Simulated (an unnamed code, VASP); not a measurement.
## Two plane-wave programs on CsCl

```
Cs Cl
1.0
     4.28792    0.00000    0.00000
     0.00000    4.28792    0.00000
     0.00000    0.00000    3.79316
Cs Cl
1 1
Cartesian
  0.0000 0.0000 0.0000
  2.1440 2.1440 1.8966
```

Change from the starting cell: strain +0.040 along x and y, -0.080 along z, atoms carried along.

Alike in both runs: task single point; functional PBE; k mesh 6 × 6 × 6; occupations gaussian, width 0.05 eV; no spin polarisation.

|  | VASP | unnamed code |
| --- | --- | --- |
| version | VASP 6.6.1 | unnamed code |
| potentials or method | VASP PAW PBE potentials, release 64 (Cs_sv, Cl) | scalar-relativistic, plane waves, PAW |
| plane-wave cutoff (eV) | 520 | 420 |
| valence electrons in the cell | 16 | 16 |

```tsv
	VASP	unnamed code	unnamed code less VASP
gap on the k mesh at the Fermi level (eV)	4.80	4.81	+0.012
least direct gap on the mesh (eV)	4.80	4.81	+0.012
pressure (GPa)	1.2	1.1	-0.03
largest component of the traceless stress (GPa)	2.56	2.55	-0.007
```

Caveats: spin-orbit coupling is left out, which moves the levels of the heavy elements. A k mesh can miss the band edges.

Run times:

|  | VASP | unnamed code |
| --- | --- | --- |
| wall time | not given | 2.7 s |
| run on | 1 core | 1 thread |
| processor | AMD EPYC 7R13 (Zen 3) | Arm Neoverse V1 |
| launch command | `mpirun -np 1 vasp_std > vasp.out` | `dft run input.yaml --threads 1 --pin off --max-ram 2560MiB --backend cpu --events-out ev --progress --plain --runs-dir out` |

Each run was timed once on a shared host, so it is rough. A time includes anything else that the run computed. The unnamed code was a development build.
